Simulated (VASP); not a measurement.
Crystal: HgS.

```
CELL_PARAMETERS angstrom
4.14500 0.00000 0.00000
-2.07250 3.58968 0.00000
0.00000 0.00000 9.49600
ATOMIC_POSITIONS crystal
Hg 0.71980 0.00000 0.66667
Hg 0.00000 0.71980 0.33333
Hg 0.28020 0.28020 0.00000
S 0.48890 0.00000 0.16667
S 0.00000 0.48890 0.83333
S 0.51110 0.51110 0.50000
```

Measurements of this composition are mostly on another form, of space group No. 152.

* Program: VASP 6.6.1
* Task: relaxation of cell and atoms
* Functional: rev-vdW-DF2
* Potentials or basis: VASP PAW PBE potentials, release 64 (Hg, S)
* Cutoff: 600 eV
* k mesh: 9 × 9 × 3
* Occupations: gaussian, width 0.03 eV
* Spin: no spin polarisation

At the start: pressure 3.1 GPa; volume 23.55 Å³/atom.

Q: Where does the relaxation end?

A: Over 16 steps the energy falls by 12.3 meV/atom and the volume is 24.16 Å³/atom (+2.6 %); space group P3_221 (No. 154, to 0.05 Å).

Step by step:
| step | energy change (eV) | largest force (eV/Å) | pressure (GPa) | volume (Å³) |
| --- | --- | --- | --- | --- |
| 1 | 0.0000 | 0.5449 | 3.15 | 141.29 |
| 2 | -0.0446 | 0.1796 | -1.77 | 150.96 |
| 3 | -0.0696 | 0.0708 | -0.10 | 147.20 |
| 4 | -0.0695 | 0.0799 | -0.03 | 147.08 |
| 5 | -0.0705 | 0.0672 | -0.02 | 146.89 |
| 6 | -0.0722 | 0.0297 | 0.03 | 146.33 |
| 7 | -0.0724 | 0.0258 | 0.04 | 146.10 |
| 8 | -0.0726 | 0.0241 | -0.10 | 146.30 |
| 9 | -0.0726 | 0.0245 | -0.10 | 146.29 |
| 10 | -0.0727 | 0.0236 | -0.10 | 146.25 |
| 11 | -0.0729 | 0.0206 | -0.08 | 146.11 |
| 12 | -0.0734 | 0.0149 | -0.08 | 145.82 |
| 13 | -0.0738 | 0.0077 | -0.06 | 145.26 |
| 14 | -0.0739 | 0.0084 | -0.05 | 145.09 |
| 15 | -0.0738 | 0.0184 | 0.15 | 144.74 |
| 16 | -0.0739 | 0.0013 | 0.01 | 144.97 |

Final structure:
```
Hg S
1.0
     4.18478    0.00000    0.00000
    -2.09239    3.62412    0.00000
     0.00000    0.00000    9.55854
Hg S
3 3
Direct
  0.71281 0.00000 0.66667
  0.00000 0.71281 0.33333
  0.28719 0.28719 0.00000
  0.50097 0.00000 0.16667
  0.00000 0.50097 0.83333
  0.49903 0.49903 0.50000
```

Caveat: the PAW data sets were made with another functional, which shifts forces and pressure a little.

Run time: the rev-vdW-DF2 cell relaxation behind this (6 atoms in its input) took 20 min (wall time) on 2 MPI ranks of AMD EPYC 9R45 (Zen 5). Command: `mpirun -np 2 vasp_std > vasp.out`. The host was shared with other jobs, which can slow a run.
